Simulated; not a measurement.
Geometry optimisation: input, command and trajectory.

```yaml
crystal:
  lattice:
    - [2.8899675947, 0.0, 0.0]
    - [0.0, 2.8899675947, 0.0]
    - [0.0, 0.0, 2.8899675947]
  atoms:
    - { symbol: V, position: [0.5, 0.5, 0.5], spin: -0.27 }
    - { symbol: Fe, position: [0.0, 0.0, 0.0], spin: 1.28 }
basis:
  ecutwfc: 420
kpoints:
  mp_grid: { grid: [14, 14, 14] }
hamiltonian:
  xc: pbe
scf:
  occupations: { method: gaussian, width: 0.1 }
output:
  forces: true
  stress: true
  eigenvalues: true
  populations: true
magnetization:
  spin_polarized: true
relax:
  adjacent_minimum: "off"
  f_tol: 0.008
  max_steps: 50
  cell: { stress_tol: 0.08, p_target: -1.0 }
```

```bash
dft run input.yaml --threads 1 --pin off --max-ram 1331MiB --backend cpu --events-out ev --progress --plain --runs-dir out
```

The calculation used DFT PBE, scalar-relativistic, plane waves, PAW.

Of 4 frames 3 are shown, positions in Å and forces in eV/Å; the SCF threshold varies from step to step. Steps run on the plane waves of an earlier cell, with a Pulay correction in the pressure. The basis is chosen afresh for the last frame, the zero of the energies, and at times for earlier ones too; energy and pressure step there, also at an unchanged geometry. The relaxation lowers the enthalpy F + PV at the target pressure, so the free energy itself can rise.

```xyz
2
Lattice="2.8900 0.0000 0.0000 0.0000 2.8900 0.0000 0.0000 0.0000 2.8900" Properties=species:S:1:pos:R:3:forces:R:3 pbc="T T T" step=1 free_energy_over_end_meV_per_atom=0.51 pressure_GPa=-1.87
V     1.4450    1.4450    1.4450    0.0000    0.0000    0.0000
Fe    0.0000    0.0000    0.0000    0.0000    0.0000    0.0000
2
Lattice="2.8868 0.0000 0.0000 0.0000 2.8868 0.0000 0.0000 0.0000 2.8868" Properties=species:S:1:pos:R:3:forces:R:3 pbc="T T T" step=2 free_energy_over_end_meV_per_atom=0.09 pressure_GPa=-1.25
V     1.4434    1.4434    1.4434    0.0000    0.0000    0.0000
Fe    0.0000    0.0000    0.0000    0.0000    0.0000    0.0000
2
Lattice="2.8855 0.0000 0.0000 0.0000 2.8855 0.0000 0.0000 0.0000 2.8855" Properties=species:S:1:pos:R:3:forces:R:3 pbc="T T T" step=4 free_energy_over_end_meV_per_atom=0.00 pressure_GPa=-1.00
V     1.4427    1.4427    1.4427    0.0000    0.0000    0.0000
Fe    0.0000    0.0000    0.0000    0.0000    0.0000    0.0000
```

The run behind this (2 atoms in its input) needed 41 s on one thread (processor not recorded). The program was a development build.
